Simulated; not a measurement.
**Cd2TeSe: the cell at several levels of theory**

How does the equilibrium cell of Cd2TeSe (database structure) depend on the functional? It is relaxed with PBE, r2SCAN and PBEsol.

The runs shown are made with an electronic-structure code. PAW datasets, plane waves, zero pressure. (Simulation; spin polarisation is off.)

**1. The system as given**

It is trigonal, P3m1 (No. 156); a = 4.491 Å, c = 7.341 Å in the conventional setting, 32.06 Å³ an atom. Around Cd lie 1 Se at 2.66 Å and 3 Te at 2.80 Å; around Cd lie 3 Se at 2.71 Å and 1 Te at 2.84 Å; around Te lie 4 Cd at 2.80–2.84 Å; around Se lie 4 Cd at 2.66–2.71 Å.

The structure in full:

```
Cd Te Se
1.0
     4.49127    0.00000    0.00000
    -2.24564    3.88955    0.00000
     0.00000    0.00000    7.34133
Cd Te Se
2 1 1
Direct
  0.66667 0.33333 0.48370
  0.00000 0.00000 0.01511
  0.00000 0.00000 0.62789
  0.66667 0.33333 0.12131
```

**2. PBE: cell and atoms**

The input, input.yaml:

```yaml
crystal:
  lattice:
    - [4.4912704693, 0.0, 0.0]
    - [-2.2456352347, 3.8895543217, 0.0]
    - [0.0, 0.0, 7.34132967]
  atoms:
    - { symbol: Cd, position: [0.66666667, 0.33333333, 0.48369859] }
    - { symbol: Cd, position: [0.0, 0.0, 0.01510741] }
    - { symbol: Te, position: [0.0, 0.0, 0.62788681] }
    - { symbol: Se, position: [0.66666667, 0.33333333, 0.12130819] }
kpoints:
  mp_grid: { grid: [6, 6, 4] }
hamiltonian:
  xc: pbe
scf:
  occupations: { method: fermi_dirac, width: 0.02 }
relax:
  f_tol: 0.005
  cell: {}
```

Run with:

```console
dft run input.yaml --threads 2 --pin off --max-ram 2211MiB --backend cpu --events-out ev --progress --plain --runs-dir out
```

Output:

```text
Warning: RAYON_NUM_THREADS=2 ignored (pool sized by the plan → 2); use --threads N
Engine: dft, aarch64-unknown-linux-gnu
Pseudopotentials: kind: paw
Pseudopotential: Cd, paw, valence charge 20, recommended cutoff 420 eV (normal), Cd.paw
Pseudopotential: Te, paw, valence charge 16, recommended cutoff 420 eV (normal), Te.paw
Pseudopotential: Se, paw, valence charge 16, recommended cutoff 420 eV (normal), Se.paw
Functional definition: PBE
  parameter kappa = 0.804
  parameter beta = 0.06672455060314922
  exchange = pbe_x(kappa = kappa, mu = beta*pi^2/3)
  correlation = pbe_c(beta = beta)
Crystal: 4 atoms, lattice volume = 128.246 Å³
Basis set: ecut = 420 eV, 2539 PW (Γ), exchange–correlation on 64×64×100 points (8 copies of the dense FFT grid, shifted against one another)
Bands: 44, of which v1, the nominal top of the filled ones, is band 36 counted from 1 (35 counted from 0)
Symmetry: 6 space group operations
Space group: P3m1 (ITA 156), of the structure as read, at distance tolerance 5.0e-5 Å
k-points: 24 of 144 (time reversal used)
Non-local potential: Cd, projectors of the file, l = 0: 3, l = 1: 2, l = 2: 2, l = 3: 1
Non-local potential: Te, projectors of the file, l = 0: 2, l = 1: 2, l = 2: 2, l = 3: 2
Non-local potential: Se, projectors of the file, l = 0: 2, l = 1: 2, l = 2: 3, l = 3: 1
PAW form: soft (Blöchl's): semilocal exchange-correlation on the pseudo side does not see the compensation charge
PAW one-centre angular grid: Cd, 590 points (default); XC on 64 Gauss nodes
PAW one-centre angular grid: Te, 590 points (default); XC on 64 Gauss nodes
PAW one-centre angular grid: Se, 590 points (default); XC on 64 Gauss nodes
Initial density: superposition of atomic densities (neutral atoms: chi_scale 0, normalization atom), corrected by the library's trained network
Initial wavefunctions: pseudopotential atomic-orbital guess
Functional: x = pbe(κ = 0.804, μ = 0.2195149727645171), c = pbe(β = 0.06672455060314922)
SCF iter   1: F=—  HF=-28960.038116 eV  |F-HF|=—  |Δ(HF+E_count)|=         —  Δρ=1.14e-3  dr2=3.62e-3  ethr=1.77e-3  ⟨swp⟩=7.2  Hψ=4190  notcnv=0  defer=2
preconditioner: auto → Resta (q_TF=auto, 2.478 Å⁻¹)  ε∞=3.9  [insulator: Δε(μ)=0.203 eV  Ē_g=11.618 eV  σ=0.020 eV  W_gap=0.99  n_scr=34 (ndim 8)  ℏωp=19.7 eV  f_vac=0.201  D(μ)=0.01/eV (n_scr^D=0)  ε∞_Penn≈3.9]
SCF iter   2: F=—  HF=-28960.038294 eV  |F-HF|=—  |Δ(HF+E_count)|=   1.77e-4  Δρ=6.45e-4  dr2=1.08e-3  ethr=5.03e-6  ⟨swp⟩=2.3  Hψ=1817  notcnv=0  defer=63
SCF iter   3: F=—  HF=-28960.038281 eV  |F-HF|=—  |Δ(HF+E_count)|=   1.21e-5  Δρ=2.69e-4  dr2=7.81e-5  ethr=1.50e-6  ⟨swp⟩=2.0  Hψ=1552  notcnv=0  defer=63
SCF iter   4: F=—  HF=-28960.038297 eV  |F-HF|=—  |Δ(HF+E_count)|=   1.60e-5  Δρ=9.55e-5  dr2=1.90e-5  ethr=1.09e-7  ⟨swp⟩=2.0  Hψ=1717  notcnv=0  defer=63
SCF iter   5: F=—  HF=-28960.038319 eV  |F-HF|=—  |Δ(HF+E_count)|=   2.15e-5  Δρ=3.74e-5  dr2=2.97e-6  ethr=2.64e-8  ⟨swp⟩=2.0  Hψ=1409  notcnv=0  defer=63
SCF iter   6: F=—  HF=-28960.038323 eV  |F-HF|=—  |Δ(HF+E_count)|=   3.78e-6  Δρ=9.49e-6  dr2=1.73e-7  ethr=4.13e-9  ⟨swp⟩=2.0  Hψ=1425  notcnv=0  defer=63
SCF iter   7: F=-28960.038323 eV  HF=-28960.038323 eV  |F-HF|=1.48e-8  |Δ(HF+E_count)|=   3.91e-7  Δρ=3.26e-6  dr2=2.08e-8  ethr=1.39e-10  ⟨swp⟩=5.0  Hψ=3478  notcnv=0
SCF 1 converged in 7 iterations: F = -28960.038323 eV  dr2 = 2.08e-8
relax step   1: F+E_penalty+E_count = -28960.03832306 eV  Δ(F+E_penalty+E_count) = +0.000e0 eV  max|allowed force component| = 9.696e-3 eV/Å  Δτ_max = 0.0000 Å  P = +1.128 GPa  Ω = 128.246 Å³  (7 SCF iters, dr2 threshold 1.00e-7 eV, accepted)
Crystal: 4 atoms, lattice volume = 133.573 Å³
Basis set: ecut = 420 eV, 2623 PW (Γ), exchange–correlation on 64×64×100 points (8 copies of the dense FFT grid, shifted against one another)
Initial density: handed on by an earlier stage of this run
Initial wavefunctions: those handed on with the density
iter 1 solved again at ethr=8.01e-6 eV; its pass at ethr=3.10e-3 eV (dr2=5.77e-3 eV) is discarded
SCF iter   1: F=—  HF=-28960.048005 eV  |F-HF|=—  |Δ(HF+E_count)|=         —  Δρ=1.31e-3  dr2=5.65e-3  ethr=8.01e-6  ⟨swp⟩=2.5  Hψ=5384  notcnv=0
preconditioner: auto → Resta (q_TF=auto, 2.461 Å⁻¹)  ε∞=3.8  [insulator: Δε(μ)=0.098 eV  Ē_g=11.439 eV  σ=0.020 eV  W_gap=0.83  n_scr=34 (ndim 8)  ℏωp=19.3 eV  f_vac=0.216  D(μ)=0.15/eV (n_scr^D=0)  ε∞_Penn≈3.8]
SCF iter   2: F=—  HF=-28960.046662 eV  |F-HF|=—  |Δ(HF+E_count)|=   1.34e-3  Δρ=6.08e-4  dr2=1.09e-3  ethr=7.85e-6  ⟨swp⟩=2.0  Hψ=1345  notcnv=0
SCF iter   3: F=—  HF=-28960.046416 eV  |F-HF|=—  |Δ(HF+E_count)|=   2.46e-4  Δρ=2.09e-4  dr2=1.29e-4  ethr=1.52e-6  ⟨swp⟩=2.0  Hψ=1912  notcnv=0
SCF iter   4: F=—  HF=-28960.046386 eV  |F-HF|=—  |Δ(HF+E_count)|=   2.97e-5  Δρ=9.22e-5  dr2=2.72e-5  ethr=1.79e-7  ⟨swp⟩=2.0  Hψ=1716  notcnv=0
SCF iter   5: F=—  HF=-28960.046400 eV  |F-HF|=—  |Δ(HF+E_count)|=   1.38e-5  Δρ=3.32e-5  dr2=2.08e-6  ethr=3.78e-8  ⟨swp⟩=2.0  Hψ=1534  notcnv=0
SCF iter   6: F=-28960.046405 eV  HF=-28960.046404 eV  |F-HF|=4.73e-7  |Δ(HF+E_count)|=   4.40e-6  Δρ=1.48e-5  dr2=3.56e-7  ethr=5.56e-10  ⟨swp⟩=5.0  Hψ=4030  notcnv=0
SCF 2 converged in 6 iterations: F = -28960.046405 eV  dr2 = 3.56e-7
relax step   2: F+E_penalty+E_count = -28960.04640496 eV  Δ(F+E_penalty+E_count) = -8.082e-3 eV  max|allowed force component| = 3.974e-2 eV/Å  Δτ_max = 0.0102 Å  P = -0.502 GPa  Ω = 133.573 Å³  energy of the carried Pulay correction = -1.123e-3 eV  (6 SCF iters, dr2 threshold 4.00e-7 eV, accepted)
Crystal: 4 atoms, lattice volume = 131.890 Å³
Basis set: ecut = 420 eV, 2587 PW (Γ), exchange–correlation on 64×64×100 points (8 copies of the dense FFT grid, shifted against one another)
iter 1 solved again at ethr=6.13e-7 eV; its pass at ethr=3.10e-3 eV (dr2=4.41e-4 eV) is discarded
SCF iter   1: F=—  HF=-28960.049909 eV  |F-HF|=—  |Δ(HF+E_count)|=         —  Δρ=4.90e-4  dr2=4.59e-4  ethr=6.13e-7  ⟨swp⟩=2.5  Hψ=5058  notcnv=0
preconditioner: auto → Resta (q_TF=auto, 2.466 Å⁻¹)  ε∞=3.8  [insulator: Δε(μ)=0.181 eV  Ē_g=11.498 eV  σ=0.020 eV  W_gap=0.98  n_scr=34 (ndim 8)  ℏωp=19.4 eV  f_vac=0.206  D(μ)=0.02/eV (n_scr^D=0)  ε∞_Penn≈3.8]
SCF iter   2: F=—  HF=-28960.049793 eV  |F-HF|=—  |Δ(HF+E_count)|=   1.16e-4  Δρ=2.24e-4  dr2=8.82e-5  ethr=6.13e-7  ⟨swp⟩=2.1  Hψ=1214  notcnv=0
SCF iter   3: F=—  HF=-28960.049767 eV  |F-HF|=—  |Δ(HF+E_count)|=   2.61e-5  Δρ=6.11e-5  dr2=7.76e-6  ethr=1.23e-7  ⟨swp⟩=2.0  Hψ=1726  notcnv=0
SCF iter   4: F=—  HF=-28960.049767 eV  |F-HF|=—  |Δ(HF+E_count)|=   6.83e-7  Δρ=2.64e-5  dr2=1.96e-6  ethr=1.08e-8  ⟨swp⟩=2.0  Hψ=1723  notcnv=0
SCF iter   5: F=-28960.049769 eV  HF=-28960.049768 eV  |F-HF|=3.01e-7  |Δ(HF+E_count)|=   9.18e-7  Δρ=9.17e-6  dr2=1.68e-7  ethr=5.56e-10  ⟨swp⟩=3.0  Hψ=4523  notcnv=0
SCF 3 converged in 5 iterations: F = -28960.049769 eV  dr2 = 1.68e-7
relax step   3: F+E_penalty+E_count = -28960.04976855 eV  Δ(F+E_penalty+E_count) = -3.364e-3 eV  max|allowed force component| = 2.935e-3 eV/Å  Δτ_max = 0.0044 Å  P = -0.027 GPa  Ω = 131.890 Å³  energy of the carried Pulay correction = -7.766e-4 eV  (5 SCF iters, dr2 threshold 4.00e-7 eV, accepted)
Initial wavefunctions: pseudopotential atomic-orbital guess (no wavefunctions were taken with the density)
iter 1 solved again at ethr=2.08e-7 eV; its pass at ethr=3.10e-3 eV (dr2=1.50e-4 eV) is discarded
SCF iter   1: F=—  HF=-28960.043947 eV  |F-HF|=—  |Δ(HF+E_count)|=         —  Δρ=3.37e-4  dr2=5.68e-6  ethr=2.08e-7  ⟨swp⟩=3.7  Hψ=7040  notcnv=0
preconditioner: auto → Resta (q_TF=auto, 2.466 Å⁻¹)  ε∞=3.8  [insulator: Δε(μ)=0.175 eV  Ē_g=11.498 eV  σ=0.020 eV  W_gap=0.97  n_scr=34 (ndim 8)  ℏωp=19.4 eV  f_vac=0.208  D(μ)=0.03/eV (n_scr^D=0)  ε∞_Penn≈3.8]
SCF iter   2: F=—  HF=-28960.048843 eV  |F-HF|=—  |Δ(HF+E_count)|=   4.90e-3  Δρ=1.70e-4  dr2=1.05e-6  ethr=7.89e-9  ⟨swp⟩=2.1  Hψ=1623  notcnv=0
SCF iter   3: F=—  HF=-28960.050484 eV  |F-HF|=—  |Δ(HF+E_count)|=   1.64e-3  Δρ=2.69e-5  dr2=3.70e-8  ethr=1.46e-9  ⟨swp⟩=2.6  Hψ=1655  notcnv=0
SCF iter   4: F=—  HF=-28960.050524 eV  |F-HF|=—  |Δ(HF+E_count)|=   4.05e-5  Δρ=3.88e-6  dr2=2.99e-9  ethr=5.14e-11  ⟨swp⟩=2.0  Hψ=1729  notcnv=0
SCF iter   5: F=—  HF=-28960.050525 eV  |F-HF|=—  |Δ(HF+E_count)|=   7.64e-7  Δρ=6.00e-7  dr2=5.50e-10  ethr=4.15e-12  ⟨swp⟩=2.0  Hψ=1727  notcnv=0
SCF iter   6: F=—  HF=-28960.050525 eV  |F-HF|=—  |Δ(HF+E_count)|=   1.94e-9  Δρ=2.10e-7  dr2=8.28e-11  ethr=1.00e-12  ⟨swp⟩=2.0  Hψ=1446  notcnv=0
SCF iter   7: F=-28960.050525 eV  HF=-28960.050525 eV  |F-HF|=2.91e-11  |Δ(HF+E_count)|=  8.33e-10  Δρ=5.74e-8  dr2=9.67e-12  ethr=1.00e-12  ⟨swp⟩=4.9  Hψ=3372  notcnv=0
SCF 4 converged in 7 iterations: F = -28960.050525 eV  dr2 = 9.67e-12
relax step   4: F+E_penalty+E_count = -28960.05052482 eV  Δ(F+E_penalty+E_count) = -7.563e-4 eV  max|allowed force component| = 2.930e-3 eV/Å  Δτ_max = 0.0000 Å  P = -0.029 GPa  Ω = 131.890 Å³  stress off target by 3.24e-2 GPa  SCF on the basis re-selected at this cell (its energy is not comparable with the rows above)  (7 SCF iters)
basis re-selected at this cell: Δ(F+E_penalty+E_count) = -7.563e-4 eV, ΔP = -0.003 GPa vs the last step (what re-selecting the basis moved, of the pressure what is left beyond the Pulay correction that the steps carried, after the strain that the cell walked since its last selection, with what the two solves' SCF thresholds leave and, on support functions, any second-order correction that the steps lacked; it is no measure of the basis error at this ecutwfc). This SCF's stress stands 3.24e-2 GPa from its target on what of the cell is left free (relax.cell.stress_tol is 5.00e-2 GPa) and its largest allowed force component is 2.93e-3 eV/Å (relax.f_tol is 5.00e-3 eV/Å): within both
SCF converged after 7 iterations
Free energy (F): -28960.050525 eV
Harris-Foulkes:  -28960.050525 eV  (|F-HF|=2.91e-11)
Internal energy: -28960.050467 eV  (E = F + TS)
E sigma→0 (E₀):  -28960.050496 eV
Entropy (-TS):   -0.000057 eV (-0.014 meV/atom)
Fermi energy:    6.945203 eV
--- Per-component energies (eV) ---
  E_band       = -1729.871595
  E_kinetic    = 1307.200767
  E_local      = -12137.834936  (includes V_loc(G=0)·N_el)
  E_nonlocal   = -838.680789
  E_hartree    = 5913.216197
  E_xc         = -580.875623
  E_vxc        = -644.059225  (∫ρ·V_xc dr)
  E_paw        = -14741.141005  (= ΣΔE_a)
  E_vpaw       = -1242.929058  (= ΣTr[D̂ρ^β])
  E_aug_tail   = -0.000756  (compensation charges beyond the density's cutoff)
  E_ewald      = -7881.934322
  E_smearing   = -0.000057  (= −TS)
  E_closure    = 0.000000  (closes the sum)
  Σ components = -28960.050525   (vs F -28960.050525, Δ=0.00e0)
--- Forces (eV/Å), atoms counted from 1 ---
  atom   1  Cd     0.00000000    -0.00000000     0.00259991
  atom   2  Cd     0.00000000     0.00000000     0.00167779
  atom   3  Te     0.00000000    -0.00000000    -0.00292974
  atom   4  Se    -0.00000000    -0.00000000    -0.00134814
  max |Σ_I F_I| component: 1.83e-7 eV/Å
--- Stress (GPa, compression-positive) ---
       -0.032388      -0.000000       0.000000
       -0.000000      -0.032388      -0.000000
        0.000000      -0.000000      -0.023658
  P = ⅓ Tr σ = -0.0295 GPa (-0.295 kbar)
--- Relaxed structure (3 steps of the walk, 3 accepted, 1 SCFs on fresh bases) ---
  F+E_penalty+E_count = -28960.05052482 eV   max|allowed force component| = 2.930e-3 eV/Å   (the final SCF, on the basis selected at the relaxed cell)
  cell:  # Å, volume = 131.8898 Å³
    - [4.53238970208601, 2.913179729283793e-11, 5.943475686503787e-20]
    - [-2.2661948510682337, 3.925164621842902, 6.563761155090415e-18]
    - [9.715071640079785e-20, 1.2444844725970186e-17, 7.413549234348913]
  atoms:
    - { symbol: Cd, position: [0.6666666666666667, 0.33333333333333337, 0.48408781724282396] }
    - { symbol: Cd, position: [1.8442121430588587e-17, -1.8639512769742834e-17, 0.01432976327805582] }
    - { symbol: Te, position: [1.8472770419720358e-17, -1.857194293785619e-17, 0.6274961080372609] }
    - { symbol: Se, position: [0.6666666666666667, 0.33333333333333337, 0.12208731144185943] }
```

It took 18 s on 2 threads of Arm Neoverse V2, shared host; peak memory 0.44 GiB.

The path of the relaxation:

```csv
step,energy change (meV/atom),largest force (eV/Å),pressure (GPa),volume (Å³/atom)
1,0.0,0.0097,1.13,32.061
2,-2.0,0.0397,-0.50,33.393
3,-2.9,0.0029,-0.03,32.972
4,-3.1,0.0029,-0.03,32.972
```

Step 4 solves the same cell on a plane-wave basis chosen anew, so the energy can jump there without a move.

The table lists every geometry solved, with passes on a fresh basis, whose energies don't compare exactly with the rows above.

```
                       before   after   change
                a (Å)   4.491   4.532  +0.92 %
                c (Å)   7.341   7.414  +0.98 %
     volume (Å³/atom)  32.061  32.972  +2.84 %
shortest distance (Å)   2.660   2.684  +0.88 %
          space group    P3m1    P3m1     same
```

(Continued in part 2 of 3.)
